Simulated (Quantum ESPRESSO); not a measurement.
Runs of Quantum ESPRESSO 7.5 on InP. The structure is hexagonal, space group P6_3mc (No. 186). Conventional cell: a = 4.168 Å, b = 4.168 Å, c = 6.840 Å, α = 90.00°, β = 90.00°, γ = 120.00°. Around In (site symmetry 3m) lie 4 P at 2.55 to 2.56 Å. P (site symmetry 3m) is surrounded by 4 In at 2.55 to 2.56 Å. Measurements of this composition are mostly on another form, of space group No. 216.

| level | smearing | SCF threshold | share of exact exchange | q mesh for exact exchange | cutoff for exact exchange | symmetry | gap on the mesh (eV) |
| --- | --- | --- | --- | --- | --- | --- | --- |
| PBE | fermi-dirac 0.05 eV | 8e-10 Ry | - | - | - | - | 0.59 |
| r2SCAN-X | fixed | 1e-07 Ry | 0.05 | 2 × 2 × 1 | 1904.8 eV | off | (a) |
| r2SCAN-X | fixed | 1e-07 Ry | 0.5 | 2 × 2 × 1 | 1904.8 eV | off | 3.69 |
| r2SCAN-X | fixed | 1e-07 Ry | 0.15 | 2 × 2 × 1 | 1904.8 eV | off | (b) |
| r2SCAN-X | fixed | 1e-07 Ry | 0.35 | 2 × 2 × 1 | 1904.8 eV | off | 2.79 |

Alike in all rows: task single point; potentials or basis SG15 PBE 1.2; no spin polarisation; cell as given; k mesh 2 × 2 × 1; cutoff (eV) 952; the mesh is coarse, so values aren't converged.

Q: Estimate the missing entries.

A: (a) 0.96; (b) 1.58.

Caveats: all runs use coarse meshes; spin-orbit coupling is left out, which moves the levels of the heavy elements; the mesh is coarse for exact exchange, which widens gaps (some runs).

A k mesh can miss the band edges, and the runs leave out spin-orbit coupling on In.

Wall time of the runs with 4 atoms in the input: PBE single point, 5.3 s; r2SCAN-X single point (4 runs), 71 s to 1.9 min each. They ran on 2 MPI ranks of Arm Neoverse V1. Launch command of the longest: `OMP_NUM_THREADS=1 mpirun -n 2 pw.x -in pw.in > pw.out`. This isn't a like-for-like benchmark. The hosts were shared with other jobs.
